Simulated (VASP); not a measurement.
A run of VASP 6.6.1 is set up as follows.

The input INCAR:

```
ALGO = Normal ; EDIFF = 1E-6
ENCUT = 520 ; GGA = PE
ISIF = 2 ; ISMEAR = 0
ISPIN = 2 ; LASPH = True
LCHARG = False ; LMAXMIX = 4
LORBIT = 11 ; LREAL = False
LWAVE = False ; MAGMOM = 0.5 0
NBANDS = 19 ; NELM = 80
NUPDOWN = 3 ; PREC = Accurate
SIGMA = 0.05
```

Contents of KPOINTS:

```
k-points
0
Gamma
  7 7 7
```

Contents of POSCAR:

```
TaN
1.0
    0.0000000000      2.1790013100      2.1790013100
    2.1790013100      0.0000000000      2.1790013100
    2.1790013100      2.1790013100      0.0000000000
Ta N
1 1
Direct
    0.5000000000      0.5000000000      0.5000000000
    0.0000000000      0.0000000000      0.0000000000
```

Potentials or basis: VASP PAW PBE potentials, release 64 (Ta_pv, N).

Run with:

```sh
$ cat potpaw_PBE.64/Ta_pv/POTCAR potpaw_PBE.64/N/POTCAR > POTCAR
$ mpirun -np 1 vasp_std > vasp.out
```

What does it give for the pressure?

71.5 GPa.

Caveat: the moment is held away from its start; the pressure on the cell as given is tens of GPa; the total moment is fixed, so each spin has its own Fermi level. The run has no spin-orbit coupling, so splittings on Ta are missing.

Cost: the PBE single point behind this (2 atoms in its input) needed 18 s (wall time) on one MPI rank of Intel Xeon Platinum 8375C (Ice Lake). The host was shared, so the time is rough.
